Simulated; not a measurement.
# Ta2Se (P4/nmm): band structure with PBEsol

Aim: the band structure of Ta2Se with PBEsol.

Program: an electronic-structure code. These are calculated values, not measurements. Logs are shortened: lines on timing, memory, paths and dates and some standing lists are left out, and cuts for length are marked.

## Step 1: Starting point

The structure is tetragonal, space group P4/nmm (No. 129). Conventional cell: a = 3.375 Å, b = 3.375 Å, c = 9.832 Å, α = 90.00°, β = 90.00°, γ = 90.00°. Ta (site symmetry 4mm) has 9 Ta at 2.83 to 3.17 Å and 1 Se at 2.84 Å as nearest neighbours. Ta (site symmetry 4mm) is surrounded by 4 Se at 2.67 Å and 4 Ta at 2.90 Å. Se (site symmetry 4mm) is surrounded by 5 Ta at 2.67 to 2.84 Å.

## Step 2: Band structure, PBEsol

input.yaml reads:

```yaml
crystal:
  lattice:
    - [3.375, 0.0, 0.0]
    - [0.0, 3.375, 0.0]
    - [0.0, 0.0, 9.832]
  atoms:
    - { symbol: Ta, position: [0.0, 0.5, 0.9224] }
    - { symbol: Ta, position: [0.5, 0.0, 0.0776] }
    - { symbol: Ta, position: [0.0, 0.5, 0.2447] }
    - { symbol: Ta, position: [0.5, 0.0, 0.7553] }
    - { symbol: Se, position: [0.0, 0.5, 0.6335] }
    - { symbol: Se, position: [0.5, 0.0, 0.3665] }
hamiltonian:
  xc: pbesol
  pseudopotentials: { kind: paw }
kpoints:
  mp_grid: { grid: [8, 8, 3] }
  band_path:
    path:
      - [[0.0, 0.0, 0.0], [0.0, 0.5, 0.0], [0.5, 0.5, 0.0], [0.0, 0.0, 0.0], [0.0, 0.0, 0.5], [0.0, 0.5, 0.5], [0.5, 0.5, 0.5], [0.0, 0.0, 0.5]]
      - [[0.0, 0.5, 0.0], [0.0, 0.5, 0.5]]
      - [[0.5, 0.5, 0.0], [0.5, 0.5, 0.5]]
    npoints: 14
scf:
  occupations: { method: fermi_dirac, width: 0.05 }
  n_extra_bands: 15
output:
  forces: true
  stress: true
  eigenvalues: true
  fatbands: true
```

Potentials or basis: built-in PAW.

Command:

```sh
dft run input.yaml --threads 2 --pin off --max-ram 5632MiB --backend cpu --events-out ev --progress --plain --runs-dir out
```

Output:

```text
Warning: RAYON_NUM_THREADS=2 ignored (pool sized by the plan → 2); use --threads N
scf.n_extra_bands = 15 over 42 filled bands (N_el = 84.0): the run solves 57 bands
Engine: dft, x86_64-unknown-linux-gnu
Pseudopotentials: kind: paw
Pseudopotential: Ta, paw, valence charge 13, recommended cutoff 420 eV (normal), Ta.paw
Pseudopotential: Se, paw, valence charge 16, recommended cutoff 420 eV (normal), Se.paw
Functional definition: PBEsol
  exchange = pbesol_x
  correlation = pbesol_c
Crystal: 6 atoms, lattice volume = 111.993 Å³
Basis set: ecut = 420 eV, 2201 PW (Γ), exchange–correlation on 48×48×144 points (8 copies of the dense FFT grid, shifted against one another)
Bands: 57, of which v1, the nominal top of the filled ones, is band 42 counted from 1 (41 counted from 0)
Symmetry: 16 space group operations
Space group: P4/nmm (ITA 129), of the structure as read, at distance tolerance 4.8e-5 Å
k-points: 30 of 192
Non-local potential: Ta, projectors of the file, l = 0: 3, l = 1: 2, l = 2: 2, l = 3: 1
Non-local potential: Se, projectors of the file, l = 0: 2, l = 1: 2, l = 2: 3, l = 3: 1
PAW form: soft (Blöchl's): semilocal exchange-correlation on the pseudo side does not see the compensation charge
PAW frozen core: Ta, regenerated for the run's functional, and the local potential with it (the file was generated under x = pbe(κ = 0.804, μ = 0.2195149727645171), c = pbe(β = 0.06672455060314922))
PAW frozen core: Se, regenerated for the run's functional, and the local potential with it (the file was generated under x = pbe(κ = 0.804, μ = 0.2195149727645171), c = pbe(β = 0.06672455060314922))
PAW one-centre angular grid: Ta, 590 points (default); XC on 64 Gauss nodes
PAW one-centre angular grid: Se, 590 points (default); XC on 64 Gauss nodes
Initial density: superposition of atomic densities (neutral atoms: chi_scale 0, normalization atom), corrected by the library's trained network
Initial wavefunctions: pseudopotential atomic-orbital guess
Functional: x = pbesol(κ = 0.804, μ = 0.12345679012345678), c = pbesol(β = 0.046)
SCF iter   1: F=—  HF=-50077.323097 eV  |F-HF|=—  |Δ(HF+E_count)|=         —  Δρ=5.58e-3  dr2=4.91e-2  ethr=1.77e-3  ⟨swp⟩=5.7  Hψ=6512  notcnv=0  defer=44
preconditioner: auto → Kerker (q_TF=auto, 2.601 Å⁻¹)  [metal: Δε(μ)=0.053 eV  Ē_g=7.929 eV  σ=0.050 eV  W_gap=0.26  n_scr=28 (ndim 8)  ℏωp=19.8 eV  f_vac=0.000  D(μ)=3.22/eV (n_scr^D=26)]
SCF iter   2: F=—  HF=-50077.317152 eV  |F-HF|=—  |Δ(HF+E_count)|=   5.95e-3  Δρ=3.34e-3  dr2=2.22e-2  ethr=5.85e-5  ⟨swp⟩=1.1  Hψ=1984  notcnv=0  defer=112
SCF iter   3: F=—  HF=-50077.313885 eV  |F-HF|=—  |Δ(HF+E_count)|=   3.27e-3  Δρ=6.24e-4  dr2=2.68e-3  ethr=2.64e-5  ⟨swp⟩=2.2  Hψ=2041  notcnv=0  defer=112
SCF iter   4: F=—  HF=-50077.313483 eV  |F-HF|=—  |Δ(HF+E_count)|=   4.02e-4  Δρ=3.31e-4  dr2=4.44e-4  ethr=3.19e-6  ⟨swp⟩=2.1  Hψ=2465  notcnv=0  defer=112
SCF iter   5: F=—  HF=-50077.313427 eV  |F-HF|=—  |Δ(HF+E_count)|=   5.56e-5  Δρ=7.14e-5  dr2=2.93e-5  ethr=5.29e-7  ⟨swp⟩=2.2  Hψ=1923  notcnv=0  defer=112
SCF iter   6: F=—  HF=-50077.313455 eV  |F-HF|=—  |Δ(HF+E_count)|=   2.84e-5  Δρ=2.46e-5  dr2=2.56e-6  ethr=3.48e-8  ⟨swp⟩=2.1  Hψ=2097  notcnv=0  defer=112
SCF iter   7: F=—  HF=-50077.313455 eV  |F-HF|=—  |Δ(HF+E_count)|=   3.38e-7  Δρ=7.79e-6  dr2=1.62e-7  ethr=3.04e-9  ⟨swp⟩=2.1  Hψ=2445  notcnv=0  defer=112
SCF iter   8: F=-50077.313455 eV  HF=-50077.313455 eV  |F-HF|=4.56e-9  |Δ(HF+E_count)|=   9.58e-9  Δρ=2.12e-6  dr2=1.12e-8  ethr=1.19e-10  ⟨swp⟩=9.5  Hψ=6219  notcnv=0
SCF 1 converged in 8 iterations: F = -50077.313455 eV  dr2 = 1.12e-8
NSCF: frozen V_eff on 129 k-points
SCF converged after 8 iterations
Free energy (F): -50077.313455 eV
Harris-Foulkes:  -50077.313455 eV  (|F-HF|=4.56e-9)
Internal energy: -50077.286763 eV  (E = F + TS)
E sigma→0 (E₀):  -50077.300109 eV
Entropy (-TS):   -0.026692 eV (-4.449 meV/atom)
Fermi energy:    16.806599 eV
--- Per-component energies (eV) ---
  E_band       = -1092.386762
  E_kinetic    = 1704.885540
  E_local      = -6692.612046  (includes V_loc(G=0)·N_el)
  E_nonlocal   = -1114.863199
  E_hartree    = 3025.614021
  E_xc         = -1076.684191
  E_vxc        = -1014.247492  (∫ρ·V_xc dr)
  E_paw        = -36826.746851  (= ΣΔE_a)
  E_vpaw       = -26.773263  (= ΣTr[D̂ρ^β])
  E_aug_tail   = -0.000702  (compensation charges beyond the density's cutoff)
  E_ewald      = -9099.750821
  E_core_change = 2.871487  (= ΣΔE_core)
  E_smearing   = -0.026692  (= −TS)
  E_closure    = -0.000000  (closes the sum)
  Σ components = -50077.313455   (vs F -50077.313455, Δ=0.00e0)
--- Forces (eV/Å), atoms counted from 1 ---
  atom   1  Ta    -0.00000000     0.00000000     0.13380035
  atom   2  Ta    -0.00000000     0.00000000    -0.13380035
  atom   3  Ta     0.00000000     0.00000000    -0.16981078
  atom   4  Ta     0.00000000     0.00000000     0.16981078
  atom   5  Se     0.00000000     0.00000000     0.11824158
  atom   6  Se     0.00000000     0.00000000    -0.11824158
  max |Σ_I F_I| component: 0.00e0 eV/Å
--- Stress (GPa, compression-positive) ---
       -3.007987       0.000000       0.000000
        0.000000      -3.007987       0.000000
        0.000000       0.000000      -2.597111
  P = ⅓ Tr σ = -2.8710 GPa (-28.710 kbar)
--- Band table (eV; the first three rows and the last of 30) ---
  k-point 0: bands = ["-51.5372", "-51.5364", "-50.6845", "-50.5724", "-32.1466", "-32.1464", "-32.1402", "-32.1402", "-32.1393", "-32.1393", "-32.1255", "-32.1252", "-32.1207", "-32.1205", "-18.1055", "-18.1055", "-18.0863", "-18.0863", "-18.0357", "-17.9896", "-17.4444", "-17.2662", "-17.2662", "-17.0384", "-16.8019", "-16.8019", "1.0844", "1.7341", "8.8957", "11.0698", "11.3192", "12.6218", "12.8026", "13.5609", "13.6516", "13.6516", "14.2056", "14.2056", "15.5531", "16.6591", "16.9638", "16.9638", "17.1870", "17.1870", "17.4704", "18.0377", "18.4302", "18.8672", "19.2112", "19.2749", "19.2749", "19.2879", "20.2845", "20.4878", "21.8639", "22.0517", "22.2178"]
  k-point 1: bands = ["-51.5372", "-51.5364", "-50.6845", "-50.5724", "-32.1466", "-32.1464", "-32.1402", "-32.1402", "-32.1393", "-32.1393", "-32.1255", "-32.1252", "-32.1207", "-32.1205", "-18.1054", "-18.1054", "-18.0864", "-18.0864", "-18.0362", "-17.9891", "-17.4443", "-17.2662", "-17.2662", "-17.0384", "-16.8019", "-16.8019", "1.1013", "1.7116", "9.2007", "10.0385", "12.2442", "12.6289", "12.7913", "13.5406", "13.6596", "13.6596", "14.1946", "14.1946", "15.5873", "16.6605", "16.9625", "16.9625", "17.1752", "17.1752", "17.4667", "17.7655", "17.8728", "18.8067", "19.2158", "19.3557", "19.3557", "19.6305", "20.2351", "20.7330", "22.0293", "22.0293", "22.0478"]
  k-point 2: bands = ["-51.5360", "-51.5353", "-50.6798", "-50.5761", "-32.1465", "-32.1463", "-32.1402", "-32.1401", "-32.1394", "-32.1393", "-32.1256", "-32.1254", "-32.1204", "-32.1201", "-18.1329", "-18.1302", "-18.0960", "-18.0800", "-18.0466", "-17.9885", "-17.4335", "-17.3055", "-17.2532", "-17.0010", "-16.8224", "-16.8213", "1.2276", "1.8548", "9.1377", "11.1706", "11.2001", "12.4599", "12.8471", "12.8931", "13.5517", "13.6897", "14.0310", "14.3934", "15.7662", "16.4124", "16.4463", "16.7594", "16.9492", "17.1140", "17.4445", "18.4357", "18.4362", "18.4797", "19.1941", "19.3693", "19.5289", "20.2541", "20.5606", "21.0247", "21.4392", "21.7889", "22.3035"]
  k-point 29: bands = ["-51.5231", "-51.5231", "-50.6193", "-50.6193", "-32.1447", "-32.1447", "-32.1412", "-32.1412", "-32.1400", "-32.1400", "-32.1269", "-32.1269", "-32.1158", "-32.1158", "-18.3100", "-18.3100", "-18.2659", "-18.2659", "-17.9415", "-17.9415", "-17.4632", "-17.4632", "-17.2451", "-17.2451", "-16.8327", "-16.8327", "2.8282", "2.8282", "10.3518", "10.3518", "11.1294", "11.1294", "11.6043", "11.6043", "13.5829", "13.5829", "14.7827", "14.7827", "14.8908", "14.8908", "16.4324", "16.4324", "17.6595", "17.6595", "19.6015", "19.6015", "20.0444", "20.0444", "20.1067", "20.1067", "20.6448", "20.6448", "21.0370", "21.0370", "21.0382", "21.0382", "23.3957"]
```

Run time: 10 s. Hardware: 2 threads of Intel Xeon 6975P-C (Granite Rapids), shared host; peak memory 0.65 GiB.

What came out:

- Free energy: -50077.3135 eV
- Pressure: -2.9 GPa
- Largest force: 0.170 eV/Å
- Band gap on the k mesh: none (metal or under the smearing width)

Forces in eV/Å, atoms in the order of the input:
```
Ta   0.000  0.000  0.134
Ta   0.000  0.000 -0.134
Ta   0.000  0.000 -0.170
Ta   0.000  0.000  0.170
Se   0.000  0.000  0.118
Se   0.000  0.000 -0.118
```

Levels at the corners of the path, in eV from the Fermi level:
```tsv
point	band 39	band 40	band 41	band 42	band 43	band 44	band 45	band 46
Γ	-1.25	-0.15	0.16	0.16	0.38	0.38	0.66	1.23
X	-1.40	-1.40	-1.21	-1.21	0.55	0.55	1.24	1.24
M	-1.92	-1.92	-0.40	-0.40	1.28	1.28	2.74	2.74
Γ	-1.25	-0.15	0.16	0.16	0.38	0.38	0.66	1.23
Z	-1.21	-0.15	0.16	0.16	0.36	0.36	0.66	0.87
R	-1.44	-1.44	-1.03	-1.03	0.75	0.75	1.48	1.48
A	-1.91	-1.91	-0.37	-0.37	0.72	0.72	2.81	2.81
Z	-1.21	-0.15	0.16	0.16	0.36	0.36	0.66	0.87
X	-1.40	-1.40	-1.21	-1.21	0.55	0.55	1.24	1.24
R	-1.44	-1.44	-1.03	-1.03	0.75	0.75	1.48	1.48
M	-1.92	-1.92	-0.40	-0.40	1.28	1.28	2.74	2.74
A	-1.91	-1.91	-0.37	-0.37	0.72	0.72	2.81	2.81
```

Caveat: spin-orbit coupling is left out, which moves the levels of the heavy elements; the PAW data sets come from PBE, with cores solved anew for the run's functional, which leaves a small shift of forces and pressure.

## Step 3: The reference run

An earlier run on the cell as given: functional PBEsol; potentials or basis built-in PAW; cutoff 420 eV (not typed: the program's choice for these potentials); k mesh 8 × 8 × 3; occupations fermi-dirac, width 0.05 eV; no spin polarisation.

* Pressure: -2.9 GPa
* Largest force: 0.170 eV/Å
* Band gap on the k mesh: none (metal or under the smearing width)
